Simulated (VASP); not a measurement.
# AlP (F-43m) in VASP: notebook

The runs below take AlP through single point, with PBEsol.

All numbers are computed with VASP 6.6.1; they aren't measurements. Logs are shortened: lines on timing, memory, paths and dates and some standing lists are left out, and cuts for length are marked.

**1. The undisturbed crystal**

The structure is cubic, space group F-43m (No. 216). The conventional cell has a = 5.451 Å, b = 5.451 Å, c = 5.451 Å, α = 90.00°, β = 90.00°, γ = 90.00°. P (site symmetry -43m) is surrounded by 4 Al at 2.36 Å. Around Al (site symmetry -43m) lie 4 P at 2.36 Å.

**2. Single point, PBEsol (grid = ENCUT=350 dk=0.9 cell=2x2x2 ISMEAR=0 SIGMA=0.05 LREAL=Auto EDIFF=1e-06)**

INCAR

```
PREC = Accurate
ENCUT = 350
EDIFF = 1E-6
ISMEAR = 0
SIGMA = 0.05
LREAL = Auto
LASPH = True
NELM = 120
ALGO = Fast
ISIF = 2
LWAVE = False
LCHARG = False
GGA = PS
NBANDS = 40
```

KPOINTS

```
Automatic mesh
0
Gamma
  2 2 2
```

POSCAR

```
AlP
1.0
    0.0000000000      5.4510000000      5.4510000000
    5.4510000000      0.0000000000      5.4510000000
    5.4510000000      5.4510000000      0.0000000000
Al P
8 8
Direct
    0.3750000000      0.3750000000      0.3750000000
    0.0000000000      0.0000000000      0.0000000000
    0.0000000000      0.0000000000      0.5000000000
    0.0000000000      0.5000000000      0.0000000000
    0.5000000000      0.0000000000      0.0000000000
    0.5000000000      0.0000000000      0.5000000000
    0.5000000000      0.5000000000      0.0000000000
    0.5000000000      0.5000000000      0.5000000000
    0.3750000000      0.3750000000      0.8750000000
    0.3750000000      0.8750000000      0.3750000000
    0.3750000000      0.8750000000      0.8750000000
    0.8750000000      0.3750000000      0.3750000000
    0.8750000000      0.3750000000      0.8750000000
    0.8750000000      0.8750000000      0.3750000000
    0.8750000000      0.8750000000      0.8750000000
    0.0000000000      0.5000000000      0.5000000000
```

Potentials or basis: VASP PAW PBE potentials, release 64 (Al, P).

Started as:

```bash
$ cat potpaw_PBE.64/Al/POTCAR potpaw_PBE.64/P/POTCAR > POTCAR
$ mpirun -np 1 vasp_std > vasp.out
```

OUTCAR:

```text
PREC = Accurate
   ENCUT = 350
   EDIFF = 1E-6
   ISMEAR = 0
   LREAL = Auto
   LASPH = True
   NELM = 120
   ISIF = 2
   GGA = PS

 Found      4 irreducible k-points:

 Following reciprocal coordinates:
            Coordinates               Weight
  0.000000  0.000000  0.000000      1.000000
  0.500000  0.000000  0.000000      1.000000
  0.000000  0.500000  0.000000      3.000000
  0.500000  0.500000  0.000000      3.000000
   k-points           NKPTS =      4   k-points in BZ     NKDIM =      4   number of bands    NBANDS=     40
   number of dos      NEDOS =    301   number of ions     NIONS =     16
   total plane-waves  NPLWV = 110592
   dimension x,y,z NGX =    48 NGY =   48 NGZ =   48
   dimension x,y,z NGXF=    96 NGYF=   96 NGZF=   96
   ions per type =               8   8
   NGX,Y,Z   is equivalent  to a cutoff of  10.35, 10.35, 10.35 a.u.
   NGXF,Y,Z  is equivalent  to a cutoff of  20.70, 20.70, 20.70 a.u.
 SYSTEM =  unknown system
   PREC   = accura    normal or accurate (medium, high low for compatibility)
   ISTART =      0    job   : 0-new  1-cont  2-samecut
   ICHARG =      2    charge: 1-file 2-atom 10-const
   ISPIN  =      1    spin polarized calculation?
   LNONCOLLINEAR =      F non collinear calculations
   LSORBIT =      F    spin-orbit coupling
   LASPH  =      T    aspherical Exc in radial PAW
   ENCUT  =  350.0 eV  25.72 Ry    5.07 a.u.  11.76 11.76 11.76*2*pi/ulx,y,z
   NELM   =    120;   NELMIN=  2; NELMDL= -5     # of ELM steps
   EDIFF  = 0.1E-05   stopping-criterion for ELM
   LREAL  =      T    real-space projection
   EDIFFG = 0.1E-04   stopping-criterion for IOM
   NSW    =      0    number of steps for IOM
   IBRION =     -1    ionic relax: 0-MD 1-quasi-New 2-CG
   NFREE  =      0    steps in history (QN), initial steepest desc. (CG)
   ISIF   =      2    stress and relaxation
   ISYM   =      2    0-nonsym 1-usesym 2-fastsym
   POTIM  = 0.5000    time-step for ionic-motion
   TEBEG  =    0.0;   TEEND  =   0.0 temperature during run
   PSTRESS=    0.0 pullay stress
   NELECT =      64.0000    total number of electrons
   NUPDOWN=      -1.0000    fix difference up-down
   EMIN   =  10.00;   EMAX   =-10.00  energy-range for DOS
   EFERMI =   0.00;   METHOD = LEGACY
   ISMEAR =     0;   SIGMA  =   0.05  broadening in eV -4-tet -1-fermi 0-gaus
   EFERMI_NEDOS =   21; number of points for ismear=-14 and -15
   IALGO  =     68    algorithm
   IMIX   =      4    mixing-type and parameters
     AMIX     =   0.40;   BMIX     =  1.00
     AMIX_MAG =   1.60;   BMIX_MAG =  1.00
  volume/ion in A,a.u.               =      20.25       136.63
  Fermi-wavevector in a.u.,A,eV,Ry     =   0.953488  1.801831 12.369596  0.909140
  Thomas-Fermi vector in A             =   2.082148
   LORBIT       =      0    0 simple, 1 ext, 2 COOP (PROOUT), +10 PAW based schemes
   GGA     = PS    functional components
   LHFCALC =     F    Hartree Fock is set to
   AEXX    =    0.0000 exact exchange contribution
   IVDW    =     0    specifies the selected vdW correction
   LEPSILON=     F    determine dielectric tensor
   LRPA    =     F    only Hartree local field effects (RPA)
 non-spin polarized calculation
 RMM-DIIS sequential band-by-band and
 Gauss-broadening in eV      SIGMA  =   0.05
  energy-cutoff  :      350.00
  volume of cell :      323.94
 maximum number of plane-waves:      4909
 NGX is ok and might be reduce to    48
   NGX = 23   NGY = 23   NGZ = 23

 number of electron      64.0000022 magnetization

 Free energy of the ion-electron system (eV)
  ---------------------------------------------------
  ext. energy  EPLUGINS =         0.00000000
  ---------------------------------------------------
  free energy    TOTEN  =       -82.31328370 eV

  energy without entropy =      -82.29295337  energy(sigma->0) =      -82.30311853

 E-fermi :   5.6018     XC(G=0):  -9.4007

 val. band max:        5.5918047349   @ k =   0.0000   0.5000   0.0000
 cond. band min:       5.6117792742   @ k =   0.0000   0.5000   0.0000
 fundamental gap:      0.0199745393
 Fermi energy:         5.6017918911

 k-point     1 :       0.0000    0.0000    0.0000
  band No.  band energies     occupation
      1      -7.6622      2.00000
      2      -5.9982      2.00000
      3      -5.5127      2.00000
      4      -5.5127      2.00000
      5      -4.9616      2.00000
      6      -4.6592      2.00000
[... 32 lines left out ...]
     39       7.1422      0.00000
     40       7.3062      0.00000

 k-point     2 :       0.5000    0.0000    0.0000
  band No.  band energies     occupation
      1      -7.5303      2.00000
      2      -5.9676      2.00000
      3      -5.4264      2.00000
      4      -5.4240      2.00000
      5      -5.4240      2.00000
      6      -4.8751      2.00000
[... 32 lines left out ...]
     39       7.5907      0.00000
     40       8.2906      0.00000

 k-point     3 :       0.0000    0.5000    0.0000
  band No.  band energies     occupation
      1      -7.4254      2.00000
      2      -6.3724      2.00000
      3      -5.5657      2.00000
      4      -5.4323      2.00000
      5      -5.0766      2.00000
      6      -4.9593      2.00000
[... 32 lines left out ...]
     39       7.6740      0.00000
     40       8.3489      0.00000

 k-point     4 :       0.5000    0.5000    0.0000
  band No.  band energies     occupation
      1      -7.3911      2.00000
      2      -6.1450      2.00000
      3      -5.6667      2.00000
      4      -5.6138      2.00000
      5      -5.4567      2.00000
      6      -4.9509      2.00000
[... 32 lines left out ...]
     39       8.5525      0.00000
     40       8.6796      0.00000

------------------------ aborting loop because EDIFF is reached ----------------------------------------

  FORCE on cell =-STRESS in cart. coord.  units (eV):
  Direction    XX          YY          ZZ          XY          YZ          ZX
  --------------------------------------------------------------------------------------
  -------------------------------------------------------------------------------------
  Total        5.9750090      5.9750090      5.9750090      0.8661018     -0.8661018      0.8661018
  in kB       29.5522534     29.5522534     29.5522534      4.2837189     -4.2837189      4.2837189
  external PRESSURE =      29.5522534 kB  Pullay stress =       0.0000000 kB

 VOLUME and BASIS-vectors are now :
 -----------------------------------------------------------------------------
  energy-cutoff  :      350.00
  volume of cell :      323.94
      direct lattice vectors                 reciprocal lattice vectors
     0.000000000  5.451000000  5.451000000    -0.091726289  0.091726289  0.091726289
     5.451000000  0.000000000  5.451000000     0.091726289 -0.091726289  0.091726289
     5.451000000  5.451000000  0.000000000     0.091726289  0.091726289 -0.091726289

 POSITION                                       TOTAL-FORCE (eV/Angst)
 -----------------------------------------------------------------------------------
      4.08825      4.08825      4.08825         0.781475     -0.781475     -0.781475
      0.00000      0.00000      0.00000        -0.341322      0.106874      0.106874
      2.72550      2.72550      0.00000        -0.106874      0.341322      0.106874
      2.72550      0.00000      2.72550        -0.106874      0.106874      0.341322
      0.00000      2.72550      2.72550         0.069615     -0.069615     -0.069615
      2.72550      5.45100      2.72550        -0.711730      0.711730     -0.957323
[... 8 lines left out ...]
      9.53925      9.53925      9.53925         0.024273     -0.024273     -0.024273
      5.45100      2.72550      2.72550         0.277363     -0.277363     -0.277363
 -----------------------------------------------------------------------------------
    total drift:                                0.000077     -0.000064     -0.000064

  FREE ENERGIE OF THE ION-ELECTRON SYSTEM (eV)
  ---------------------------------------------------
  free  energy   TOTEN  =       -82.3132836954 eV

  energy  without entropy=      -82.2929533716  energy(sigma->0) =      -82.30311853
```

It took 32 s on 1 thread of Intel Xeon 6975P-C (Granite Rapids), shared host; peak memory 0.31 GiB.

The run converged, but some of its settings lie outside the range that counts as converged, so its numbers aren't taken as properties of the crystal.

Results:

| Property | Result |
| --- | --- |
| Free energy | -82.3133 eV |
| Pressure | 3.0 GPa |
| Largest force | 1.389 eV/Å |
| Band gap on the k mesh | none (metal or under the smearing width) |

Caveat: the k mesh is coarse (spacing up to 0.50 Å⁻¹), so the values aren't converged; the PAW data sets were made with another functional, which shifts forces and pressure a little.

**3. Single point, PBEsol (grid = ENCUT=350 dk=0.6 cell=2x2x2 ISMEAR=0 SIGMA=0.05 LREAL=Auto EDIFF=1e-06)**

INCAR is that of step 2.

KPOINTS is that of step 2.

POSCAR is that of step 2.

Potentials or basis: VASP PAW PBE potentials, release 64 (Al, P).

Started as:

```bash
$ cat potpaw_PBE.64/Al/POTCAR potpaw_PBE.64/P/POTCAR > POTCAR
$ mpirun -np 1 vasp_std > vasp.out
```

Run time: 31 s. Hardware: 1 thread of Intel Xeon 6975P-C (Granite Rapids), shared host; peak memory 0.31 GiB.

These settings aren't checked as converged: the numbers below hold their error.

What came out:

| Item | Value |
| --- | --- |
| Free energy | -82.3133 eV |
| Pressure | 3.0 GPa |
| Largest force | 1.389 eV/Å |
| Band gap on the k mesh | none (metal or under the smearing width) |

Caveat: the k mesh is coarse (spacing up to 0.50 Å⁻¹), so the values aren't converged; the PAW data sets were made with another functional, which shifts forces and pressure a little.

**4. For comparison**

An earlier run on the cell as given: functional PBE; potentials or basis VASP PAW PBE potentials, release 64 (P, Al); cutoff 520 eV; k mesh 8 × 8 × 8; occupations fermi-dirac, width 0.05 eV; no spin polarisation.

- Pressure: 2.6 GPa
- Band gap on the k mesh: 1.57 eV, indirect (least direct gap 3.35 eV)
